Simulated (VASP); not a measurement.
## SiO2 (Quartz): relaxation of shape and atoms at fixed volume with PBEsol

SiO2 (Quartz):

```
Si O
1.0
     5.04636    0.00000    0.00000
    -2.52318    4.37028    0.00000
     0.00000    0.00000    5.55117
Si O
3 6
Cartesian
  0.1523 4.3703 1.8504
  -1.3377 2.3170 3.7008
  1.1854 2.0532 0.0000
  -0.3096 1.8040 4.8933
  1.1156 3.2002 1.1926
  -0.8061 3.7364 3.0430
  1.7171 0.6339 0.6578
  2.2136 2.5663 4.3586
  3.6388 1.1701 2.5082
```

The cell isn't the ideal one: a relaxed cell with its volume scaled by 1.06.

```json
{
  "Program": "VASP 6.6.1",
  "Task": "relaxation of shape and atoms at fixed volume",
  "Functional": "PBEsol",
  "Potentials or basis": "VASP PAW PBE potentials, release 64 (Si, O)",
  "Cutoff": "600 eV",
  "k mesh": "6 × 6 × 5",
  "Occupations": "gaussian, width 0.03 eV",
  "Spin": "no spin polarisation",
  "Further INCAR settings": "ALGO = Fast; EDIFF = 1e-07; IBRION = 2; EDIFFG = -0.01; NSW = 40; ISIF = 4"
}
```

- Energy gained by relaxing: 20.8 meV/atom
- Ionic steps: 21
- Pressure after relaxing: -1.6 GPa
- Largest force after relaxing: 0.007 eV/Å
- Band gap on the k mesh: 5.57 eV, indirect (least direct gap 5.95 eV)

Forces in eV/Å, atoms in the order of the input:
```
Si   0.003  0.000  0.000
Si  -0.002  0.003  0.000
Si  -0.002 -0.003  0.000
O   -0.001 -0.001 -0.007
O    0.001 -0.001 -0.007
O    0.000  0.002 -0.007
O    0.000 -0.002  0.007
O   -0.001  0.001  0.007
O    0.001  0.001  0.007
```

The path:
```
step  energy change (eV)  largest force (eV/Å)  pressure (GPa)
   1              0.0000                0.5728           -9.78
   2             -0.0753                0.3396           -7.78
   3             -0.1151                0.2547           -4.97
   4             -0.1328                0.3371           -4.44
   5             -0.1354                0.4664           -4.14
   6             -0.1409                0.4265           -4.04
   7             -0.1546                0.3078           -3.75
   8             -0.1705                0.1657           -3.19
   9             -0.1573                0.4989           -2.20
  10             -0.1727                0.1554           -2.89
  11             -0.1747                0.1356           -2.81
  12             -0.1794                0.1363           -2.55
  13             -0.1841                0.1873           -2.08
  14             -0.1859                0.1149           -1.86
  15             -0.1860                0.0723           -1.91
  16             -0.1867                0.0479           -1.80
  17             -0.1871                0.0335           -1.62
  18             -0.1872                0.0248           -1.61
  19             -0.1872                0.0243           -1.61
  20             -0.1872                0.0158           -1.61
  21             -0.1873                0.0070           -1.59
```

Final structure:
```
Si O
1.0
     5.05537    0.00000    0.00000
    -2.52769    4.37808    0.00000
     0.00000    0.00000    5.53140
Si O
3 6
Direct
  0.51786 0.00000 0.33333
  0.00000 0.51786 0.66667
  0.48214 0.48214 0.00000
  0.17135 0.41678 0.86328
  0.58322 0.75457 0.19661
  0.24543 0.82865 0.52995
  0.41678 0.17135 0.13672
  0.75457 0.58322 0.80339
  0.82865 0.24543 0.47005
```

Levels at points of the mesh, in eV from the valence-band top:
```tsv
k point	band 21	band 22	band 23	band 24	band 25	band 26	band 27	band 28
(0.00, 0.00, 0.00)	-0.94	-0.38	-0.38	-0.38	5.57	8.91	8.91	9.09
(0.50, 0.00, 0.00)	-1.07	-0.87	-0.28	0.00	7.67	8.48	9.36	9.43
```

Wall time 3.6 min on 4 MPI ranks on Intel(R) Xeon(R) 6975P-C (Granite Rapids), with other jobs on the host, peak memory 0.32 GiB a rank.

Caveat: the PAW data sets were made with another functional, which shifts forces and pressure a little; an odd mesh through Γ misses points on the zone boundary, where band edges often lie.
